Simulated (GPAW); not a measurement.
Crystal: ZrSeS.

```
Zr Se S
1.0
     3.75002    0.00000    0.00000
    -1.87501    3.24762    0.00000
     0.00000    0.00000    6.23482
Zr Se S
1 1 1
Direct
  0.00000 0.00000 0.01251
  0.66667 0.33333 0.75338
  0.33333 0.66667 0.23411
```

The cell comes from a database or a generator and needn't be the stable form of this composition.

Base run:

- Program: GPAW 26.7.0
- Functional: PBEsol
- Potentials or basis: PAW data sets generated in the run's folder for this functional
- Cutoff: 600 eV
- Basis: pw
- k mesh: 7 × 7 × 4
- Occupations: fermi-dirac, width 0.05 eV
- Spin: no spin polarisation

Its results: band gap on the k mesh 0.66 eV, indirect (least direct gap 1.21 eV); pressure -2.6 GPa; largest force 0.200 eV/Å.

Problem. The run is repeated on the same cell with these changes: hubbard terms from none to Zr d U = 4 eV. What comes out?

Solution. Band gap on the k mesh 1.26 eV, indirect (least direct gap 2.05 eV); pressure 0.8 GPa; largest force 0.245 eV/Å.

The U term pushes filled and empty states of the shell apart.

Caveats: this functional lacks dispersion, which binds the layers, so the pressure and a relaxed spacing across them are unreliable.

A k mesh can miss the band edges.

Not every run made on this cell is shown here.

Wall time of the runs with 3 atoms in the input: PBEsol band structure, 2 min; PBEsol+U band structure, 2.1 min. They ran on one thread of Arm Neoverse V1. This isn't a like-for-like benchmark. The hosts were shared with other jobs.
